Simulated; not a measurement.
**Two runs on YRh**

The cell is COD entry 2310893, as deposited and not checked against the literature; nothing was relaxed. The listed cell was then made from it by scaling, straining or moving an atom.

First run: DFT, r2SCAN, PAW with the program's default frozen-core files, scalar-relativistic.

Command: `dft run input.yaml --threads 1 --pin off --max-ram 2048MiB --backend cpu --events-out ev --progress --plain --runs-dir out` The run took 12 s on 1 thread of Arm Neoverse V1, with other jobs on the host, peak memory 0.44 GiB.

```yaml
crystal:
  lattice:
    - [3.4518340888, 0.0, 0.0]
    - [0.0, 3.4518340888, 0.0]
    - [0.0, 0.0, 3.4518340888]
  atoms:
    - { symbol: "Y", position: [0.5, 0.5, 0.5] }
    - { symbol: Rh, position: [0.0, 0.0, 0.0] }
kpoints:
  mp_grid: { grid: [11, 11, 11] }
scf:
  occupations: { method: fermi_dirac, width: 0.05 }
hamiltonian:
  xc: r2scan
  pseudopotentials: { kind: paw }
output:
  forces: true
  stress: true
  eigenvalues: true
  efg: { contact_densities: true }
```

Result: converged; pressure -3.42 GPa; no gap on the k mesh; 7 SCF iterations.

The input is then changed:

```diff
@@ -10,5 +10,5 @@
   mp_grid: { grid: [11, 11, 11] }
 scf:
-  occupations: { method: fermi_dirac, width: 0.05 }
+  occupations: { method: tetrahedron_uncorrected }
 hamiltonian:
   xc: r2scan
@@ -19,3 +19,7 @@
   eigenvalues: true
   efg: { contact_densities: true }
+  write_density: true
+  write_potential: true
+  elf: true
+  volumetric_format: npy
```

Question: Predict the outcome of the changed run.

Answer: It converged; energy at zero smearing +4.2 meV/atom from the first run; pressure -3.34 GPa; no gap on the k mesh; 7 SCF iterations.
